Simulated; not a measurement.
Runs of the program on SnS. It takes space group F-43m (No. 216, cubic). The conventional cell has a = 6.530 Å, b = 6.530 Å, c = 6.530 Å, α = 90.00°, β = 90.00°, γ = 90.00°. Sn (site symmetry -43m) is surrounded by 4 S at 2.83 Å. S (site symmetry -43m) is surrounded by 4 Sn at 2.83 Å. Measurements of this composition are mostly on another form, of space group No. 62.

```csv
share of exact exchange,gap on the mesh (eV),pressure (GPa)
0.2,0.49,-0.6
0.05,0.26,(c)
0.5,1.04,-1.2
0.1,0.33,-0.4
0.25,0.58,-0.7
0.3,(b),(d)
0.4,0.84,(a)
0.15,0.41,-0.5
```

Alike in all rows: task single point; level HSE06 form with a typed share of exact exchange; potentials or basis built-in PAW; no spin polarisation; cell as given; k mesh 4 × 4 × 4; cutoff (eV) 420; smearing fermi-dirac 0.05 eV.

Q: Estimate the missing entries.

A: (a) -1.0; (b) 0.66; (c) -0.3; (d) -0.8.

Caveats: spin-orbit coupling is left out, which moves the levels of the heavy elements; the PAW data sets come from PBE, with cores solved anew for the run's functional, which leaves a small shift of forces and pressure; the thresholds are loose for stress.

A k mesh can miss the band edges, and the runs leave out spin-orbit coupling on Sn.

Cost: 8 timed runs behind this (inputs of 2 atoms) needed 13 to 18 s of wall time each (median 16 s), on 2 threads of AMD EPYC 7R32 (Zen 2) or Intel Xeon Platinum 8259CL (Skylake/Cascade Lake). The hosts were shared with other jobs. The program was a development build.
